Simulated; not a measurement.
**Relaxation: NaScSe2**

input.yaml:

```yaml
crystal:
  lattice:
    - [1.94939486, 1.12548691, 6.86689772]
    - [-1.94939486, 1.12548691, 6.86689772]
    - [0.0, -2.25096387, 6.86689772]
  atoms:
    - { symbol: Na, position: [0.0, 0.0, 0.0] }
    - { symbol: Sc, position: [0.5, 0.5, 0.5] }
    - { symbol: Se, position: [0.23958, 0.23958, 0.23958] }
    - { symbol: Se, position: [0.76042, 0.76042, 0.76042] }
  symmetry: { tolerance: 0.0003 }
kpoints:
  mp_grid: { grid: [6, 6, 6], shift: [0, 0, 0] }
magnetization:
  spin_polarized: false
scf:
  occupations: { method: cold, width: 0.0171 }
  lower_state_search: "off"
hamiltonian:
  pseudopotentials: { kind: paw }
  xc: r2scan
basis:
  ecutwfc: 500
  fft_grid_basis: typed
relax:
  max_steps: 60
  cell: { p_target: 0.0 }
output:
  forces: true
  stress: true
  eigenvalues: true
  bader: true
  populations: true
  elf: true
  write_potential: true
  volumetric_format: npy
  dos:
    e_range: [-12, 8]
    de: 0.05
    projected: { site_lists: { Na: [Na], Sc: [Sc], Se: [Se] } }
  write_density: true
checkpoint:
  read: saved_state
```

Run with:

```bash
dft run input.yaml --threads 2 --pin off --max-ram 2560MiB --backend cpu --events-out ev --progress --plain --runs-dir out
```

Origin of the cell: a database entry, scaled a little.

The saved state is a converged single point of the same cell.

Steps («new basis» is an SCF on plane waves selected anew at the same cell):

| step | ΔF (meV/atom) | max force component (eV/Å) | P (GPa) | volume (Å³) | SCF iterations | step was |
| --- | --- | --- | --- | --- | --- | --- |
| 1 | 0.0 | 0.137 | 1.16 | 90.40 | 6 | accepted |
| 2 | 0.2 | 0.227 | -0.93 | 92.73 | 6 | rejected |
| 3 | -1.5 | 0.017 | 0.24 | 91.53 | 9 | accepted |
| 4 | -1.6 | 0.016 | 0.00 | 91.93 | 5 | accepted |
| 5 | -1.6 | 0.000 | 0.00 | 91.88 | 5 | accepted |
| 6 | -1.6 | 0.000 | 0.00 | 91.88 | 6 | new basis |

The starting structure.

Space group R-3m (No. 166); the run's cell has a = 7.226 Å, b = 7.226 Å, c = 7.226 Å, α = 31.30°, β = 31.30°, γ = 31.30°. Shortest distances: Sc–Se 2.71 Å, Na–Se 2.97 Å.

After:

Space group R-3m (No. 166); the run's cell has a = 7.242 Å, b = 7.242 Å, c = 7.242 Å, α = 31.47°, β = 31.47°, γ = 31.47°. Shortest distances: Sc–Se 2.72 Å, Na–Se 2.98 Å.

```
CELL_PARAMETERS angstrom
1.96384 1.13383 6.87731
-1.96384 1.13383 6.87731
0.00000 -2.26765 6.87731
ATOMIC_POSITIONS crystal
Na 0.00000 0.00000 0.00000
Sc 0.50000 0.50000 0.50000
Se 0.23987 0.23987 0.23987
Se 0.76013 0.76013 0.76013
```

```yaml
Free_energy_lowered_by: 1.6 meV/atom
Volume_change: 1.64 %
Final_pressure: 0.00 GPa
Relaxation_steps_listed: 6
Gap_on_the_mesh: 1.65 eV
```

Caveats: the relaxation held the start's symmetry, so the end may be a saddle point.

The run took 110 s on 2 threads of Arm Neoverse N1 (shared host), peak memory 1.2 GiB, from a saved density.
